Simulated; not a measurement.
# SrP3: field gradients at two levels of theory

Cell: a computed structure from the Materials Project (it need not be an observed phase).

Space group C2/m (No. 12); a = 11.5356, b = 7.4370, c = 8.6165 Å, β = 103.87°.

| site | Wyckoff | site symmetry | x | y | z |
| --- | --- | --- | --- | --- | --- |
| Sr1 | 4i | m | 0.9573 | 0.0000 | 0.2596 |
| Sr2 | 4i | m | 0.2933 | 0.0000 | 0.2231 |
| P5 | 8j | 1 | 0.4028 | 0.7636 | 0.9762 |
| P6 | 8j | 1 | 0.6515 | 0.7479 | 0.4867 |
| P7 | 4i | m | 0.6720 | 0.0000 | 0.1605 |
| P9 | 4i | m | 0.5852 | 0.0000 | 0.3662 |

One atom of each set is listed; the run and its k-mesh use a cell of 16 atoms with edges of 6.86, 6.86, 8.62 Å.

First run. The numbers come from a DFT calculation (PBE, plane waves and PAW, scalar-relativistic, 420 eV cutoff, Γ-centred 6×6×4 k-points, Fermi–Dirac smearing 0.05 eV).

```tsv
site	V_zz (10²¹ V/m²)	η
Sr1	-3.34	0.87
Sr2	2.42	0.56
P5	-9.38	0.77
P6	-10.93	0.74
P7	-8.38	0.22
P9	-8.64	0.12
```

Second run. The same atoms and settings, except that the functional is r2SCAN and the cutoff is 500 eV.

**Question.** What does the second run give?

**Answer.** 

| site | V_zz | η | change of V_zz |
| --- | --- | --- | --- |
| Sr1 | -3.46 | 0.85 | -0.12 |
| Sr2 | 2.55 | 0.60 | +0.13 |
| P5 | -9.88 | 0.78 | -0.50 |
| P6 | -11.47 | 0.74 | -0.54 |
| P7 | -8.81 | 0.21 | -0.43 |
| P9 | -9.14 | 0.11 | -0.50 |

The largest change of V_zz is on P6, from -10.93 to -11.47. In per cent, |V_zz| changes by +4 to +5 on Sr, +5 to +6 on P (all sites that start above 0.5).

Without spin–orbit coupling (the program notes it for Sr) the gradients can shift by some per cent, and by up to a factor of two, as the program warns.
For the first run: The largest force is 0.3 eV/Å, so the atoms aren't at the calculated equilibrium and relaxing them would move these values. With a gap of 0.4 eV under a smearing of 0.05 eV the band edges are partly filled, so small gradients can hang on the smearing and the k-mesh.

Of two timed runs behind this (inputs of 16 atoms), the shorter took 1.8 min of wall time and the longer 3.3 min, on one thread of Arm Neoverse V2. Launch command: `dft run input.yaml --threads 1 --pin off --max-ram 2560MiB --backend cpu --events-out ev --progress --plain --runs-dir out`. The hosts were shared, so the times are rough. The program was a development build.
